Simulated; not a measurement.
Defect calculation, host Ga2O3

Theory: DFT PBE, scalar-relativistic, plane waves, PAW. Run with 420 eV cutoff, 3×3×3 k-mesh, Gaussian smearing of 0.01 eV, collinear spin.

Host crystal, relaxed:

```yaml
crystal:
  lattice:
    - [6.22710, -1.54165, 0.00622]
    - [6.22710, 1.54165, 0.00622]
    - [-1.39798, 0.00000, 5.70894]
  atoms:
    - { symbol: Ga, position: [0.34150, 0.34150, 0.68582] }
    - { symbol: Ga, position: [0.65850, 0.65850, 0.31418] }
    - { symbol: Ga, position: [0.91007, 0.91007, 0.20527] }
    - { symbol: Ga, position: [0.08993, 0.08993, 0.79473] }
    - { symbol: O, position: [0.50398, 0.50398, 0.74331] }
    - { symbol: O, position: [0.49602, 0.49602, 0.25669] }
    - { symbol: O, position: [0.82630, 0.82630, 0.43567] }
    - { symbol: O, position: [0.17370, 0.17370, 0.56433] }
    - { symbol: O, position: [0.16351, 0.16351, 0.10920] }
    - { symbol: O, position: [0.83649, 0.83649, 0.89080] }
```

Supercell of 40 atoms, rows in host cell vectors: 1 0 1; -1 2 0; -2 2 1. Atoms relax at the host's cell from a start displaced at random by 0.06 Å near the defect, so other minima may exist. The cell is small, so energies carry finite-size errors of tenths of an eV. The host's Kohn–Sham gap is 2.01 eV. Atoms are taken from and returned to the elements' standard states.

The defect is a foreign atom on a Ga site at (0.341, 0.341, 0.686) of the host cell.

| charge | E_f at the valence band top (eV) | moment (μB) | largest move (Å) | atoms near the site |
| --- | --- | --- | --- | --- |
| 0 | 1.79 | 5.00 | 0.06 | 2 O at 1.96 Å, 1 O at 1.98 Å, 1 O at 2.10 Å, 2 O at 2.18 Å |

**Question.** Which element is it? Judge by the nearest distance in charge 0 and covalent radii.
A. Ti
B. Hf
C. Na
D. Fe
E. P

**Answer.** D. The nearest neighbour is O at 1.96 Å, and the summed covalent radii with O are 1.98 Å for Fe, 2.41 Å for Hf, 2.32 Å for Na, 1.73 Å for P, 2.26 Å for Ti, so Fe fits best. Bonds can miss such sums by a tenth of an ångström or more.

Cost: 2 runs of about 47 core-minutes in all, on Intel Xeon Processor @ 2.70GHz (shared hosts).